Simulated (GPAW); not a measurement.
Set up this calculation in GPAW 26.7.0, as an ASE script.

- Task: single point
- Functional: PBE
- Potentials or basis: GPAW PAW data sets (gpaw-data 1.2.1)
- Cutoff: 450 eV
- Basis: pw
- k mesh: 8 × 8 × 1
- Occupations: fermi-dirac, width 0.05 eV
- Spin: no spin polarisation
- Maxiter: 150
- Dipole layer: yes

The structure of HgS lies in HgS.xyz:

```xyz
2
Lattice="4.1422315242 0.0000000000 0.0000000000 -2.0711157621 3.5872777283 0.0000000000 0.0000000000 0.0000000000 15.8455290000" Properties=species:S:1:pos:R:3 pbc="T T T"
S      0.0000000000      0.0000000000      7.4999999995
Hg    -0.0000000002      2.3915184857      8.3455294695
```

The cell isn't the ideal one: the (1 1 1) slab of HgS, cut from the database cell, not relaxed.

These files were run (other wordings do the same):

run.py

```python
import numpy as np
from ase.dft.bandgap import bandgap
from ase.io import read, write
from gpaw import GPAW, PW

atoms = read('HgS.xyz')
atoms.pbc = (True, True, False)

calc = GPAW(mode=PW(450),
            xc='PBE',
            kpts={'size': (8, 8, 1), 'gamma': True},
            occupations={'name': 'fermi-dirac', 'width': 0.05},
            nbands=18,
            convergence={'density': 1e-05, 'energy': 1e-05},
            maxiter=150,
            poissonsolver={'dipolelayer': 'xy'},
            txt='gpaw.txt')
atoms.calc = calc
energy = atoms.get_potential_energy()
forces = atoms.get_forces()
calc.write('gs.gpw')
write('result.traj', atoms)
print(f'Energy: {energy:.6f} eV')
print('Forces (eV/A):')
print(forces.round(4))
print('Fermi level:', round(calc.get_fermi_level(), 4), 'eV')
print(f'Gap: {bandgap(calc)[0]:.4f} eV, direct: {bandgap(calc, direct=True)[0]:.4f} eV')

v = calc.get_electrostatic_potential().mean(axis=(0, 1))
z = np.arange(len(v)) * atoms.cell[2, 2] / len(v)
ef = calc.get_fermi_level()
np.savetxt('planar.dat', np.c_[z, v], fmt='%.4f')
below, above = np.interp([1.5, atoms.cell[2, 2] - 1.5], z, v) - ef
print(f'Work functions: bottom {below:.4f} eV, top {above:.4f} eV')
print('Dipole moment:', *calc.get_dipole_moment().round(5), 'e A')
```

Potentials or basis: GPAW PAW data sets (gpaw-data 1.2.1), pw.

Launch:

```console
$ OMP_NUM_THREADS=1 python run.py
```

It gave:

```
Largest force                          : 0.881 eV/Å
Band gap on the k mesh                 : 0.94 eV, direct
Dipole across the slab                 : 0.13 e·Å
Ionisation potential of the upper face : 4.37 eV
Electron affinity of the upper face    : 3.43 eV
Work function of the upper face        : 3.88 eV
Work function of the lower face        : 5.50 eV
```

Caveat: the Fermi level lies in a gap; spin-orbit coupling is left out, which moves the levels of the heavy elements.

It took 22 s on 1 thread of Arm Neoverse V2, on a shared host, peak memory 0.2 GiB.
